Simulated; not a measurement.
## BaCeO3: do the settings matter for the field gradients?

This input was run with an electronic-structure code:

```yaml
crystal:
  lattice:
    - [3.1434276765, 1.8148588152, 5.0379275096]
    - [-3.1434276765, 1.8148588152, 5.0379275096]
    - [0.0, -3.6297176304, 5.0379275096]
  atoms:
    - { symbol: Ba, position: [0.25, 0.25, 0.25] }
    - { symbol: Ba, position: [0.75, 0.75, 0.75] }
    - { symbol: Ce, position: [0.0, 0.0, 0.0] }
    - { symbol: Ce, position: [0.5, 0.5, 0.5] }
    - { symbol: O, position: [0.81743627, 0.25, 0.68256373] }
    - { symbol: O, position: [0.68256373, 0.81743627, 0.25] }
    - { symbol: O, position: [0.25, 0.68256373, 0.81743627] }
    - { symbol: O, position: [0.18256373, 0.75, 0.31743627] }
    - { symbol: O, position: [0.75, 0.31743627, 0.18256373] }
    - { symbol: O, position: [0.31743627, 0.18256373, 0.75] }
kpoints:
  mp_grid: { grid: [2, 2, 2] }
scf:
  occupations: { method: fermi_dirac, width: 0.02 }
hamiltonian:
  xc: pbe
  pseudopotentials: { kind: paw }
output:
  forces: true
  stress: true
  populations: true
  efg:
    quadrupole_moments_barn: { Ba: 0.236, O: -0.02558 }
    contact_densities: true
```

It converged. Of its output the block on the nuclei alone is shown, without the SCF iterations, energies, forces and stress (one atom of each set):

```
--- PAW observables at the nuclei: V_zz in 10²¹ V/m², potentials from the cell's mean, atoms counted from 1 ---
  atom   1  Ba V_zz =    +7.556791   η = 0.0000   by run symmetry: allowed   C_q = +43.1225 MHz
            electrostatic potential = -9625.836669 V   contact ρ = 2065455.789578 e/Å³
  atom   3  Ce V_zz =    +5.935183   η = 0.0000   by run symmetry: allowed
            electrostatic potential = -10133.876509 V   contact ρ = 2443442.907701 e/Å³
  atom   5  O  V_zz =    +1.108666   η = 0.7014   by run symmetry: allowed   C_q = -0.6857 MHz
            electrostatic potential = -627.535183 V   contact ρ = 2158.737972 e/Å³
```

Task: Can these gradients be trusted, and how do they compare with a run on standard settings?

Result: Not as converged values. Against the standard input the change is `kpoints.mp_grid.grid`: [4, 4, 4] → [2, 2, 2]. A site carries the number of its first atom; V_zz in 10²¹ V/m².

```
site  V_zz standard  η standard  V_zz here  η here
  Ba           7.58        0.00       7.56    0.00
  Ce           5.93        0.00       5.94    0.00
   O           1.16        0.82       1.11    0.70
```

The largest change of V_zz is on O, from 1.16 to 1.11. In per cent, |V_zz| changes by 0 on Ba, 0 on Ce, -4 on O (all sites that start above 0.5). SCF iterations: 7 and 7. In the changed run the k-mesh is coarser than the standard one, so its values aren't converged ones.

On the reference run: Without spin–orbit coupling the gradients at and beside Ce can be off by some per cent, at some sites by more.

Time and hardware: of two timed runs behind this (inputs of 10 atoms), the shorter needed 5.5 s of wall time and the longer 11 s, on one thread of Arm Neoverse V2. Launch command: `dft run input.yaml --threads 1 --pin off --max-ram 3072MiB --backend cpu --events-out ev --progress --plain --runs-dir out`. The hosts were shared with other jobs. The program was a development build.
